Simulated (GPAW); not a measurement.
The system is Pt.

```xyz
1
Lattice="0.0000 1.9609 1.9609 1.9609 0.0000 1.9609 1.9609 1.9609 0.0000" Properties=species:S:1:pos:R:3 pbc="T T T"
Pt    0.0000    0.0000    0.0000
```

| Item | Value |
| --- | --- |
| Program | GPAW 26.7.0 |
| Task | relaxation of cell and atoms |
| Functional | PBE |
| Potentials or basis | GPAW PAW data sets (gpaw-data 1.2.1) |
| Cutoff | 600 eV |
| Basis | pw |
| k mesh | 12 × 12 × 12 |
| Occupations | fermi-dirac, width 0.05 eV |
| Spin | no spin polarisation |

At the start: pressure 9.8 GPa; volume 15.08 Å³/atom.

Problem. Where does the relaxation end?

Solution. Over 3 steps the energy falls by 16.1 meV/atom and the volume is 15.64 Å³/atom (+3.7 %); space group Fm-3m (No. 225, to 0.05 Å).

The path:
| step | energy change (eV) | largest force (eV/Å) | pressure (GPa) | volume (Å³) |
| --- | --- | --- | --- | --- |
| 1 | 0.0000 | 0.0000 | 9.78 | 15.08 |
| 2 | -0.0160 | 0.0000 | -0.81 | 15.69 |
| 3 | -0.0161 | 0.0000 | -0.05 | 15.64 |

Final structure:
```xyz
1
Lattice="0.0000 1.9848 1.9848 1.9848 0.0000 1.9848 1.9848 1.9848 0.0000" Properties=species:S:1:pos:R:3 pbc="T T T"
Pt    0.0000    0.0000    0.0000
```

Caveat: the real-space grid changes only in steps as the cell moves.

Run time: the PBE cell relaxation behind this took 29 s of wall time on one thread of Arm Neoverse V1. The host was shared with other jobs.
